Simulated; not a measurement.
## How the functional moves the response of GaP (F-43m) (LDA, PBEsol and r²SCAN)

```xyz
2
Lattice="0.0000 2.6957 2.6957 2.6957 0.0000 2.6957 2.6957 2.6957 0.0000" Properties=species:S:1:pos:R:3 pbc="T T T"
Ga    0.0000    0.0000    0.0000
P     4.0435    4.0435    4.0435
```

This cell (19.59 Å³ an atom) was relaxed by PAW under LDA, and each functional gets its own cell relaxed so. Quantity: elastic moduli (Hill averages, relaxed ions; θ_D from sound speeds over directions).

Runs: (1) LDA, all-electron LAPW, scalar-relativistic; k mesh 8×8×8, strains of ±0.003, fixed occupations, basis error target 1 meV/atom. (2) PBEsol, all-electron LAPW, scalar-relativistic; k mesh 8×8×8, strains of ±0.005, fixed occupations, basis error target 1 meV/atom. (3) r²SCAN, all-electron LAPW, scalar-relativistic; k mesh 8×8×8, strains of ±0.005, fixed occupations, basis error target 1 meV/atom.

Under LDA: B = 90.1 GPa, G = 56.0 GPa, C11 = 143 GPa, C44 = 71.0 GPa, ν = 0.242, θ_D = 441 K.

Question: Which way does PBEsol move the volume, and by how much?

Answer: a = 5.439 Å, 20.11 Å³ an atom: 2.6 % larger.

Question: What does PBEsol give for these quantities?

Answer: 

```
quantity       LDA    PBEsol     change
       B  90.1 GPa  84.9 GPa       -6 %
       G  56.0 GPa  53.3 GPa       -5 %
     C11   143 GPa   135 GPa       -5 %
     C44  71.0 GPa  67.5 GPa       -5 %
       ν     0.242     0.241  under 1 %
     θ_D     441 K     432 K       -2 %
```

Question: Which way does r²SCAN move the volume, and by how much?

Answer: a = 5.451 Å, 20.24 Å³ an atom: 3.3 % larger.

Question: What does r²SCAN give for these quantities?

Answer: 

```csv
quantity,LDA,r²SCAN,change
B,90.1 GPa,88.1 GPa,-2 %
G,56.0 GPa,58.0 GPa,+3 %
C11,143 GPa,143 GPa,under 1 %
C44,71.0 GPa,73.1 GPa,+3 %
ν,0.242,0.230,-5 %
θ_D,441 K,450 K,+2 %
```

Keep in mind: constants at zero field, no piezoelectric stiffening.

Wall times with 2 atoms in the input: PBEsol elastic-constant run, 82 s on one thread of AMD EPYC 9R45 (Zen 5); LDA elastic-constant run, 3.7 min on one thread of Arm Neoverse V1; r2SCAN elastic-constant run, 6.4 min on one thread of Intel Xeon Platinum 8375C (Ice Lake). Launch command: `dft run input.yaml --threads 1 --pin off --max-ram 2560MiB --backend cpu --events-out ev --progress --plain --runs-dir out`. Each time covers all that its run computed. The hosts were shared with other jobs. The program was a development build.
